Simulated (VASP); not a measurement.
# Sn: cooling by molecular dynamics

Sn, Fd-3m (no. 227), 216 atoms in the cell. PBE, molecular dynamics; PAW potentials Sn (PBE set).

Ensemble: NpT, shape held; Target temperature (K): 757; Final target temperature (K): 252; Forces from: machine-learned force field; Force field trained on: 32 atoms, 2x2x2 mesh.

## Input

INCAR.step1:
```
IBRION   = 0              # ionic algorithm
ISIF     = 3              # what is computed and relaxed
ISYM     = 0            
LANGEVIN_GAMMA= 10           
LANGEVIN_GAMMA_L= 5            
MDALGO   = 3            
ML_LMLFF = True         
ML_MODE  = run          
ML_OUTBLOCK= 10           
NSW      = 6000           # ionic steps
PMASS    = 300          
POTIM    = 4.0            # step
RANDOM_SEED= 87584 0 0    
TEBEG    = 757          
TEEND    = 757           
```

INCAR.step2, as INCAR.step1 but for:
```
- ML_OUTBLOCK = 10
- NSW = 6000
- TEEND = 757
+ ML_OUTBLOCK = 50
+ NSW = 100000
+ TEEND = 252
```

INCAR.step3, as INCAR.step2 but for:
```
- ML_OUTBLOCK = 50
- NSW = 100000
- TEBEG = 757
+ ML_OUTBLOCK = 10
+ NSW = 5000
+ TEBEG = 252
```

KPOINTS:
```
k-points
0
Gamma
  1 1 1
```

ICONST:
```
LA 1 2 0
LA 1 3 0
LA 2 3 0
LR 1 0
LR 2 0
LR 3 0
S 1 0 0 0 0 0 0
S 0 1 0 0 0 0 0
S 0 0 1 0 0 0 0
S 0 0 0 1 -1 0 0
S 0 0 0 1 0 -1 0
```

POSCAR.step1:
```
Sn
1.0
   19.4000568000      0.0000000000      0.0000000000
    0.0000000000     19.4000568000      0.0000000000
    0.0000000000      0.0000000000     19.4000568000
Sn
216
Direct
    0.0833333333      0.0833333333      0.0833333333
    0.0833333333      0.0833333333      0.4166666667
    0.0833333333      0.0833333333      0.7500000000
    0.0833333333      0.4166666667      0.0833333333
    0.0833333333      0.4166666667      0.4166666667
    0.0833333333      0.4166666667      0.7500000000
    0.0833333333      0.7500000000      0.0833333333
    0.0833333333      0.7500000000      0.4166666667
    0.0833333333      0.7500000000      0.7500000000
    0.4166666667      0.0833333333      0.0833333333
    0.4166666667      0.0833333333      0.4166666667
    0.4166666667      0.0833333333      0.7500000000
    0.4166666667      0.4166666667      0.0833333333
    0.4166666667      0.4166666667      0.4166666667
    0.4166666667      0.4166666667      0.7500000000
    0.4166666667      0.7500000000      0.0833333333
    0.4166666667      0.7500000000      0.4166666667
    0.4166666667      0.7500000000      0.7500000000
    0.7500000000      0.0833333333      0.0833333333
    0.7500000000      0.0833333333      0.4166666667
    0.7500000000      0.0833333333      0.7500000000
    0.7500000000      0.4166666667      0.0833333333
    0.7500000000      0.4166666667      0.4166666667
    0.7500000000      0.4166666667      0.7500000000
    0.7500000000      0.7500000000      0.0833333333
    0.7500000000      0.7500000000      0.4166666667
    0.7500000000      0.7500000000      0.7500000000
    0.1666666667      0.0000000000      0.1666666667
    0.1666666667      0.0000000000      0.5000000000
    0.1666666667      0.0000000000      0.8333333333
    0.1666666667      0.3333333333      0.1666666667
    0.1666666667      0.3333333333      0.5000000000
    0.1666666667      0.3333333333      0.8333333333
    0.1666666667      0.6666666667      0.1666666667
    0.1666666667      0.6666666667      0.5000000000
    0.1666666667      0.6666666667      0.8333333333
    0.5000000000      0.0000000000      0.1666666667
    0.5000000000      0.0000000000      0.5000000000
    0.5000000000      0.0000000000      0.8333333333
    0.5000000000      0.3333333333      0.1666666667
    0.5000000000      0.3333333333      0.5000000000
    0.5000000000      0.3333333333      0.8333333333
    0.5000000000      0.6666666667      0.1666666667
    0.5000000000      0.6666666667      0.5000000000
    0.5000000000      0.6666666667      0.8333333333
    0.8333333333      0.0000000000      0.1666666667
    0.8333333333      0.0000000000      0.5000000000
    0.8333333333      0.0000000000      0.8333333333
    0.8333333333      0.3333333333      0.1666666667
    0.8333333333      0.3333333333      0.5000000000
    0.8333333333      0.3333333333      0.8333333333
    0.8333333333      0.6666666667      0.1666666667
    0.8333333333      0.6666666667      0.5000000000
    0.8333333333      0.6666666667      0.8333333333
    0.0833333333      0.2500000000      0.2500000000
    0.0833333333      0.2500000000      0.5833333333
    0.0833333333      0.2500000000      0.9166666667
    0.0833333333      0.5833333333      0.2500000000
    0.0833333333      0.5833333333      0.5833333333
    0.0833333333      0.5833333333      0.9166666667
    0.0833333333      0.9166666667      0.2500000000
    0.0833333333      0.9166666667      0.5833333333
    0.0833333333      0.9166666667      0.9166666667
    0.4166666667      0.2500000000      0.2500000000
    0.4166666667      0.2500000000      0.5833333333
    0.4166666667      0.2500000000      0.9166666667
    0.4166666667      0.5833333333      0.2500000000
    0.4166666667      0.5833333333      0.5833333333
    0.4166666667      0.5833333333      0.9166666667
[... 95 lines left out ...]
    0.2500000000      0.2500000000      0.7500000000
    0.2500000000      0.5833333333      0.0833333333
    0.2500000000      0.5833333333      0.4166666667
    0.2500000000      0.5833333333      0.7500000000
    0.2500000000      0.9166666667      0.0833333333
    0.2500000000      0.9166666667      0.4166666667
    0.2500000000      0.9166666667      0.7500000000
    0.5833333333      0.2500000000      0.0833333333
    0.5833333333      0.2500000000      0.4166666667
    0.5833333333      0.2500000000      0.7500000000
    0.5833333333      0.5833333333      0.0833333333
    0.5833333333      0.5833333333      0.4166666667
    0.5833333333      0.5833333333      0.7500000000
    0.5833333333      0.9166666667      0.0833333333
    0.5833333333      0.9166666667      0.4166666667
    0.5833333333      0.9166666667      0.7500000000
    0.9166666667      0.2500000000      0.0833333333
    0.9166666667      0.2500000000      0.4166666667
    0.9166666667      0.2500000000      0.7500000000
    0.9166666667      0.5833333333      0.0833333333
    0.9166666667      0.5833333333      0.4166666667
    0.9166666667      0.5833333333      0.7500000000
    0.9166666667      0.9166666667      0.0833333333
    0.9166666667      0.9166666667      0.4166666667
    0.9166666667      0.9166666667      0.7500000000
    0.0000000000      0.1666666667      0.1666666667
    0.0000000000      0.1666666667      0.5000000000
    0.0000000000      0.1666666667      0.8333333333
    0.0000000000      0.5000000000      0.1666666667
    0.0000000000      0.5000000000      0.5000000000
    0.0000000000      0.5000000000      0.8333333333
    0.0000000000      0.8333333333      0.1666666667
    0.0000000000      0.8333333333      0.5000000000
    0.0000000000      0.8333333333      0.8333333333
    0.3333333333      0.1666666667      0.1666666667
    0.3333333333      0.1666666667      0.5000000000
    0.3333333333      0.1666666667      0.8333333333
    0.3333333333      0.5000000000      0.1666666667
    0.3333333333      0.5000000000      0.5000000000
    0.3333333333      0.5000000000      0.8333333333
    0.3333333333      0.8333333333      0.1666666667
    0.3333333333      0.8333333333      0.5000000000
    0.3333333333      0.8333333333      0.8333333333
    0.6666666667      0.1666666667      0.1666666667
    0.6666666667      0.1666666667      0.5000000000
    0.6666666667      0.1666666667      0.8333333333
    0.6666666667      0.5000000000      0.1666666667
    0.6666666667      0.5000000000      0.5000000000
    0.6666666667      0.5000000000      0.8333333333
    0.6666666667      0.8333333333      0.1666666667
    0.6666666667      0.8333333333      0.5000000000
    0.6666666667      0.8333333333      0.8333333333
```

Commands (each step's output is kept before the next begins):
```
cat potpaw_PBE.64/Sn/POTCAR > POTCAR
cp ../ML_FF ML_FF
cp INCAR.step1 INCAR
cp POSCAR.step1 POSCAR
mpirun -np 8 vasp_std > vasp.out
cp CONTCAR POSCAR
cp ../ML_FF ML_FF
cp INCAR.step2 INCAR
mpirun -np 8 vasp_std > vasp.out
cp CONTCAR POSCAR
cp ../ML_FF ML_FF
cp INCAR.step3 INCAR
mpirun -np 8 vasp_std > vasp.out
```

## Result

- Mean volume (Å³/atom): 36.932
- First-shell coordination: Sn-Sn 4.0
- Mean temperature (K): 244
- Standard error of the mean temperature (K): 1.4
- Relative fluctuation of the kinetic energy: 0.058
- Canonical value of that fluctuation: 0.056
- Standard error of the mean volume (Å³/atom): 0.0058
- Mean pressure (GPa): 0.00
- Force error on the training data (eV/Å): 0.057
- Energy error on the training data (eV/atom): 0.0044

Course of the run:

| Time (fs) | Temperature (K) | Potential energy less the first (meV/atom) | Volume (Å³/atom) |
|---|---|---|---|
| 40 | 234 | 0.0 | 36.814 |
| 1560 | 248 | 0.4 | 36.808 |
| 3040 | 284 | -0.7 | 36.722 |
| 4560 | 238 | -1.7 | 37.105 |
| 6240 | 222 | 0.4 | 36.999 |
| 7760 | 260 | 0.4 | 36.828 |
| 9280 | 239 | 0.2 | 36.829 |
| 10760 | 241 | 1.8 | 37.134 |
| 12280 | 264 | -3.0 | 36.716 |
| 13800 | 252 | -1.7 | 37.124 |
| 15480 | 266 | -0.4 | 37.224 |
| 17000 | 250 | -1.4 | 37.144 |
| 18480 | 257 | 1.1 | 37.074 |
| 20000 | 237 | -0.8 | 36.766 |

REPORT:
```
MDALGO =   3
        LANGEVIN_GAMMA =    10.000
      LANGEVIN_GAMMA_L =     5.000
               SCALING =       0
                 CNEXP =     9.000   14.000
                 PMASS =   300.00000
   LATTICE_CONSTRAINTS =   T T T (X,Y,Z) = 9 degree(s) of freedom
           EQUI_REGIME =      0
          SHAKEMAXITER =      1000
              SHAKETOL =   0.100000E-04
          SHAKETOLSOFT =   0.100000E-04
              SHAKESCA =    2.00000000
           RANDOM_SEED =             87584                0                0

   original number of atomic DOF:        648
   number of independent constraints:      5
   number of active DOF:                 643

  Atomic velocities initialized by STEP_tb

  Lattice velocities initialized by STEP_tb

========================================
         MD step No.      10
========================================

  RATTLE_vel converged in    3 steps

  >Const_vel
   cv> S  -0.320924E-20
   cv> S  -0.100495E-19
   cv> S  -0.555113E-20
   cv> S   0.102776E-17
   cv> S   0.867362E-18

  RATTLE_vel converged in    3 steps

  >Const_vel
   cv> S   0.314255E-19
   cv> S  -0.875117E-20
   cv> S  -0.362773E-19
   cv> S  -0.514927E-18
   cv> S   0.000000E+00

[... left out ...]
   cv> S  -0.433681E-18

  RATTLE_vel converged in    3 steps

  >Const_vel
   cv> S  -0.381551E-20
   cv> S   0.959328E-20
   cv> S  -0.343326E-20
   cv> S  -0.159928E-18
   cv> S   0.000000E+00

  RATTLE_pos converged in   10 steps

  >Const_coord
   cc> S    1.57080   1.57080 -0.118898E-07
   cc> S    1.57080   1.57080 -0.300407E-07
   cc> S    1.57080   1.57080 -0.116517E-07
   cc> S   -0.00000   0.00000  0.615645E-05
   cc> S    0.00000  -0.00000 -0.615235E-05

   p_b>      0.000      0.490      0.904      1.394

   t_b>    252.000    238.606    145.811    237.335

  >Energies
                    E_tot             E_pot             E_kin               EPS                ES
   e_b>   -0.81649631E+03   -0.82321482E+03    0.67185081E+01    0.00000000E+00    0.00000000E+00

           RANDOM_SEED =             87584           571314                6
```

REPORT.step1:
```
MDALGO =   3
        LANGEVIN_GAMMA =    10.000
      LANGEVIN_GAMMA_L =     5.000
               SCALING =       0
                 CNEXP =     9.000   14.000
                 PMASS =   300.00000
   LATTICE_CONSTRAINTS =   T T T (X,Y,Z) = 9 degree(s) of freedom
           EQUI_REGIME =      0
          SHAKEMAXITER =      1000
              SHAKETOL =   0.100000E-04
          SHAKETOLSOFT =   0.100000E-04
              SHAKESCA =    2.00000000
           RANDOM_SEED =             87584                0                0

   original number of atomic DOF:        648
   number of independent constraints:      5
   number of active DOF:                 643

  Atomic velocities initialized by STEP_tb

  Lattice velocities initialized by STEP_tb

========================================
         MD step No.      10
========================================

  RATTLE_vel converged in    3 steps

  >Const_vel
   cv> S  -0.125955E-19
   cv> S  -0.177545E-19
   cv> S   0.392418E-21
   cv> S  -0.692117E-17
   cv> S  -0.693889E-17

  RATTLE_vel converged in    3 steps

  >Const_vel
   cv> S   0.498624E-19
   cv> S   0.186957E-19
   cv> S   0.545024E-19
   cv> S   0.409559E-17
   cv> S  -0.693889E-17

[... left out ...]
   cv> S   0.000000E+00

  RATTLE_vel converged in    3 steps

  >Const_vel
   cv> S   0.139692E-19
   cv> S  -0.215681E-19
   cv> S   0.126413E-19
   cv> S  -0.595069E-18
   cv> S   0.000000E+00

  RATTLE_pos converged in   14 steps

  >Const_coord
   cc> S    1.57080   1.57080  0.748493E-08
   cc> S    1.57080   1.57080  0.298072E-08
   cc> S    1.57080   1.57080 -0.725426E-08
   cc> S    0.00000   0.00001  0.616873E-05
   cc> S    0.00000  -0.00001 -0.616875E-05

   p_b>      0.000     -0.437      2.752      2.315

   t_b>    757.000    718.965    115.545    710.699

  >Energies
                    E_tot             E_pot             E_kin               EPS                ES
   e_b>   -0.78661387E+03   -0.80673241E+03    0.20118547E+02    0.00000000E+00    0.00000000E+00

           RANDOM_SEED =             87584           885314                7
```

REPORT.step2:
```
MDALGO =   3
        LANGEVIN_GAMMA =    10.000
      LANGEVIN_GAMMA_L =     5.000
               SCALING =       0
                 CNEXP =     9.000   14.000
                 PMASS =   300.00000
   LATTICE_CONSTRAINTS =   T T T (X,Y,Z) = 9 degree(s) of freedom
           EQUI_REGIME =      0
          SHAKEMAXITER =      1000
              SHAKETOL =   0.100000E-04
          SHAKETOLSOFT =   0.100000E-04
              SHAKESCA =    2.00000000
           RANDOM_SEED =             87584                0                0

   original number of atomic DOF:        648
   number of independent constraints:      5
   number of active DOF:                 643

  Atomic velocities initialized by STEP_tb

  Lattice velocities initialized by STEP_tb

========================================
         MD step No.      50
========================================

  RATTLE_vel converged in    3 steps

  >Const_vel
   cv> S   0.113667E-19
   cv> S   0.120112E-18
   cv> S  -0.487645E-20
   cv> S  -0.177541E-18
   cv> S   0.542101E-19

  RATTLE_vel converged in    3 steps

  >Const_vel
   cv> S  -0.183569E-19
   cv> S   0.822291E-20
   cv> S  -0.135567E-21
   cv> S  -0.378835E-19
   cv> S  -0.542101E-19

[... left out ...]
   cv> S  -0.108420E-18

  RATTLE_vel converged in    3 steps

  >Const_vel
   cv> S  -0.178084E-20
   cv> S   0.290821E-20
   cv> S   0.303794E-20
   cv> S  -0.233011E-18
   cv> S   0.542101E-19

  RATTLE_pos converged in   14 steps

  >Const_coord
   cc> S    1.57080   1.57080  0.187899E-08
   cc> S    1.57080   1.57080  0.191993E-08
   cc> S    1.57080   1.57080  0.332730E-08
   cc> S    0.00001   0.00000 -0.564050E-05
   cc> S   -0.00001  -0.00000  0.564051E-05

   p_b>      0.000     -1.105      0.903     -0.202

   t_b>    252.000    233.106      4.354    229.972

  >Energies
                    E_tot             E_pot             E_kin               EPS                ES
   e_b>   -0.81629784E+03   -0.82280791E+03    0.65100709E+01    0.00000000E+00    0.00000000E+00

           RANDOM_SEED =             87584           401318              131
```

OSZICAR:
```
10 T=   234. E= -.81640096E+03 F= -.82303267E+03 E0= -.82303267E+03  EK= 0.66317E+01 SP= 0.00E+00 SK= 0.00E+00
     20 T=   224. E= -.81683969E+03 F= -.82317579E+03 E0= -.82317579E+03  EK= 0.63361E+01 SP= 0.00E+00 SK= 0.00E+00
     30 T=   234. E= -.81642558E+03 F= -.82305405E+03 E0= -.82305405E+03  EK= 0.66285E+01 SP= 0.00E+00 SK= 0.00E+00
     40 T=   267. E= -.81616318E+03 F= -.82371679E+03 E0= -.82371679E+03  EK= 0.75536E+01 SP= 0.00E+00 SK= 0.00E+00
     50 T=   240. E= -.81622252E+03 F= -.82300840E+03 E0= -.82300840E+03  EK= 0.67859E+01 SP= 0.00E+00 SK= 0.00E+00
     60 T=   236. E= -.81578044E+03 F= -.82246171E+03 E0= -.82246171E+03  EK= 0.66813E+01 SP= 0.00E+00 SK= 0.00E+00
     70 T=   278. E= -.81515980E+03 F= -.82302130E+03 E0= -.82302130E+03  EK= 0.78615E+01 SP= 0.00E+00 SK= 0.00E+00
     80 T=   253. E= -.81560686E+03 F= -.82277521E+03 E0= -.82277521E+03  EK= 0.71684E+01 SP= 0.00E+00 SK= 0.00E+00
     90 T=   261. E= -.81543575E+03 F= -.82281851E+03 E0= -.82281851E+03  EK= 0.73828E+01 SP= 0.00E+00 SK= 0.00E+00
    100 T=   238. E= -.81538948E+03 F= -.82214094E+03 E0= -.82214094E+03  EK= 0.67515E+01 SP= 0.00E+00 SK= 0.00E+00
[... left out ...]
   4230 T=   241. E= -.81684228E+03 F= -.82365244E+03 E0= -.82365244E+03  EK= 0.68102E+01 SP= 0.00E+00 SK= 0.00E+00
   4360 T=   258. E= -.81576325E+03 F= -.82306878E+03 E0= -.82306878E+03  EK= 0.73055E+01 SP= 0.00E+00 SK= 0.00E+00
   4490 T=   269. E= -.81520751E+03 F= -.82282029E+03 E0= -.82282029E+03  EK= 0.76128E+01 SP= 0.00E+00 SK= 0.00E+00
   4620 T=   257. E= -.81551252E+03 F= -.82278822E+03 E0= -.82278822E+03  EK= 0.72757E+01 SP= 0.00E+00 SK= 0.00E+00
   4740 T=   233. E= -.81645203E+03 F= -.82304120E+03 E0= -.82304120E+03  EK= 0.65892E+01 SP= 0.00E+00 SK= 0.00E+00
   4870 T=   259. E= -.81608343E+03 F= -.82341306E+03 E0= -.82341306E+03  EK= 0.73296E+01 SP= 0.00E+00 SK= 0.00E+00
   5000 T=   237. E= -.81649631E+03 F= -.82321482E+03 E0= -.82321482E+03  EK= 0.67185E+01 SP= 0.00E+00 SK= 0.00E+00
```

OSZICAR.step1:
```
10 T=   524. E= -.80110493E+03 F= -.81594089E+03 E0= -.81594089E+03  EK= 0.14836E+02 SP= 0.00E+00 SK= 0.00E+00
     20 T=   710. E= -.79750626E+03 F= -.81761584E+03 E0= -.81761584E+03  EK= 0.20110E+02 SP= 0.00E+00 SK= 0.00E+00
     30 T=   642. E= -.79366515E+03 F= -.81184317E+03 E0= -.81184317E+03  EK= 0.18178E+02 SP= 0.00E+00 SK= 0.00E+00
     40 T=   642. E= -.78951411E+03 F= -.80769489E+03 E0= -.80769489E+03  EK= 0.18181E+02 SP= 0.00E+00 SK= 0.00E+00
     50 T=   693. E= -.78706309E+03 F= -.80669359E+03 E0= -.80669359E+03  EK= 0.19631E+02 SP= 0.00E+00 SK= 0.00E+00
     60 T=   770. E= -.78488441E+03 F= -.80668828E+03 E0= -.80668828E+03  EK= 0.21804E+02 SP= 0.00E+00 SK= 0.00E+00
     70 T=   866. E= -.78268553E+03 F= -.80720924E+03 E0= -.80720924E+03  EK= 0.24524E+02 SP= 0.00E+00 SK= 0.00E+00
     80 T=   785. E= -.78438072E+03 F= -.80661191E+03 E0= -.80661191E+03  EK= 0.22231E+02 SP= 0.00E+00 SK= 0.00E+00
     90 T=   811. E= -.78419763E+03 F= -.80715588E+03 E0= -.80715588E+03  EK= 0.22958E+02 SP= 0.00E+00 SK= 0.00E+00
    100 T=   733. E= -.78449688E+03 F= -.80523497E+03 E0= -.80523497E+03  EK= 0.20738E+02 SP= 0.00E+00 SK= 0.00E+00
[... left out ...]
   5080 T=   733. E= -.78676740E+03 F= -.80751836E+03 E0= -.80751836E+03  EK= 0.20751E+02 SP= 0.00E+00 SK= 0.00E+00
   5230 T=   731. E= -.78474732E+03 F= -.80543556E+03 E0= -.80543556E+03  EK= 0.20688E+02 SP= 0.00E+00 SK= 0.00E+00
   5390 T=   723. E= -.78632351E+03 F= -.80679306E+03 E0= -.80679306E+03  EK= 0.20470E+02 SP= 0.00E+00 SK= 0.00E+00
   5540 T=   706. E= -.78336947E+03 F= -.80336611E+03 E0= -.80336611E+03  EK= 0.19997E+02 SP= 0.00E+00 SK= 0.00E+00
   5690 T=   746. E= -.78157057E+03 F= -.80268946E+03 E0= -.80268946E+03  EK= 0.21119E+02 SP= 0.00E+00 SK= 0.00E+00
   5850 T=   790. E= -.78544601E+03 F= -.80781388E+03 E0= -.80781388E+03  EK= 0.22368E+02 SP= 0.00E+00 SK= 0.00E+00
   6000 T=   711. E= -.78661387E+03 F= -.80673241E+03 E0= -.80673241E+03  EK= 0.20119E+02 SP= 0.00E+00 SK= 0.00E+00
```

OSZICAR.step2:
```
50 T=   770. E= -.78353463E+03 F= -.80532734E+03 E0= -.80532734E+03  EK= 0.21793E+02 SP= 0.00E+00 SK= 0.00E+00
    100 T=   757. E= -.78249570E+03 F= -.80393823E+03 E0= -.80393823E+03  EK= 0.21443E+02 SP= 0.00E+00 SK= 0.00E+00
    150 T=   721. E= -.78381221E+03 F= -.80422745E+03 E0= -.80422745E+03  EK= 0.20415E+02 SP= 0.00E+00 SK= 0.00E+00
    200 T=   709. E= -.78411555E+03 F= -.80419194E+03 E0= -.80419194E+03  EK= 0.20076E+02 SP= 0.00E+00 SK= 0.00E+00
    250 T=   684. E= -.78395455E+03 F= -.80331384E+03 E0= -.80331384E+03  EK= 0.19359E+02 SP= 0.00E+00 SK= 0.00E+00
    300 T=   687. E= -.78426755E+03 F= -.80370821E+03 E0= -.80370821E+03  EK= 0.19441E+02 SP= 0.00E+00 SK= 0.00E+00
    350 T=   776. E= -.78266537E+03 F= -.80463700E+03 E0= -.80463700E+03  EK= 0.21972E+02 SP= 0.00E+00 SK= 0.00E+00
    400 T=   754. E= -.78179106E+03 F= -.80312746E+03 E0= -.80312746E+03  EK= 0.21336E+02 SP= 0.00E+00 SK= 0.00E+00
    450 T=   685. E= -.78166959E+03 F= -.80106221E+03 E0= -.80106221E+03  EK= 0.19393E+02 SP= 0.00E+00 SK= 0.00E+00
    500 T=   735. E= -.78459329E+03 F= -.80539978E+03 E0= -.80539978E+03  EK= 0.20806E+02 SP= 0.00E+00 SK= 0.00E+00
[... left out ...]
  84600 T=   344. E= -.81152771E+03 F= -.82127791E+03 E0= -.82127791E+03  EK= 0.97502E+01 SP= 0.00E+00 SK= 0.00E+00
  87200 T=   302. E= -.81233862E+03 F= -.82087754E+03 E0= -.82087754E+03  EK= 0.85389E+01 SP= 0.00E+00 SK= 0.00E+00
  89750 T=   284. E= -.81395764E+03 F= -.82198488E+03 E0= -.82198488E+03  EK= 0.80272E+01 SP= 0.00E+00 SK= 0.00E+00
  92300 T=   278. E= -.81402993E+03 F= -.82190149E+03 E0= -.82190149E+03  EK= 0.78716E+01 SP= 0.00E+00 SK= 0.00E+00
  94850 T=   261. E= -.81505755E+03 F= -.82246004E+03 E0= -.82246004E+03  EK= 0.74025E+01 SP= 0.00E+00 SK= 0.00E+00
  97450 T=   250. E= -.81505990E+03 F= -.82213973E+03 E0= -.82213973E+03  EK= 0.70798E+01 SP= 0.00E+00 SK= 0.00E+00
 100000 T=   230. E= -.81629784E+03 F= -.82280791E+03 E0= -.82280791E+03  EK= 0.65101E+01 SP= 0.00E+00 SK= 0.00E+00
```

Limits: the forces come from a machine-learned force field (ML_FF) trained on 32 atoms, 2x2x2 mesh in a run that isn't shown, not from a calculation at each step; the averages are those of the final hold alone, after the cooling.

VASP 6.6.1 took 795 s on 8 cores (Intel Xeon 6975P-C (Granite Rapids)), a shared host.
